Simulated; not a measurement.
# Si: energy above lowest point against volume scale

Free energy against uniform scaling of the volume at fixed shape and fractions; periodic cell, basis, potentials, k mesh and filling as listed. The results are calculated, by an electronic-structure code.

The cell before it is scaled or strained (space group I4/mmm, No. 139):
```
cell vectors (Å)
  -3.3254     3.3254     1.9224
   3.3254    -3.3254     1.9224
   3.3254     3.3254    -1.9224
atoms (fractions of the cell vectors)
Si  0.17880  0.17880  0.35760
Si  0.82120  0.82120  0.64240
Si  0.17880  0.82120  0.00000
Si  0.82120  0.17880  0.00000
```

Settings of every row: functional PBE; dispersion none; potentials PAW; wave cutoff 462.59 eV; density cutoff 1850.4 eV; k mesh 7x7x7; k shift 0x0x0; occupations fermi dirac; smearing width 0.1 eV; spin none; SCF threshold exponent -9.

Limits: coarse k mesh, up to 40 meV an atom off; the cell comes from a prototype or a list of computed structures and needn't be the stable phase.

```
row  volume scale  V (Å³/atom)  energy above lowest point (meV/atom)
  1          0.88       18.707                                 125.7
  2          0.92       19.558                                  57.4
  3          0.96       20.408                                  17.2
  4             1       21.258                                     0
  5          1.04       22.109                                   1.4
  6          1.08       22.959                                     ?
  7          1.12       23.809                                  46.9
```

Question: what energy above lowest point should row 6 give?

Worked fit of energy above lowest point. Take u = (V_r/V)^(2/3) − 1 with V_r = 20.833 Å³ an atom, which is twice the finite (Eulerian) strain; such expansions in the strain, on which the Birch-Murnaghan equation of state is built, carry the rest volume and the bulk modulus. The shown rows have u = 0.0744, 0.043, 0.01384, -0.01337, -0.03886, -0.08517. Least squares give energy above lowest point = 6.05 + 627.6 × u + 13097 × u² + 1136 × u³ meV/atom; a parabola predicts inner rows, each left out in turn, worse (root mean square 0.2 against 0.082 meV/atom). The rows lie off it by 0.0, 0.1, 0.0, 0.0, 0.0, 0.0. Its lowest point lies at u = -0.0240, or V = 21.61 Å³ an atom, and the curvature there gives the bulk modulus at fixed shape and fractions, B = (4/9)(1 + u)² E″(u)/V = 81.7 GPa. Letting shape and atoms relax would as a rule lower it, by much in layered, chain or molecular crystals. The withheld row has u = -0.06273, so the fit gives 6.05 + 627.6 × (-0.06273) + 13097 × (-0.06273)² + 1136 × (-0.06273)³ = 17.9 meV/atom.

The calculation gave 18 meV/atom. The fit lies 0.1 meV/atom (0.08 % of the column's range) below it, one unit of the last digit.

Time and hardware: 7 timed runs behind this (inputs of 4 atoms) took 2.4 to 2.8 s of wall time each (median 2.5 s), on one thread of Arm Neoverse V1. The hosts were shared with other jobs. The program was a development build.
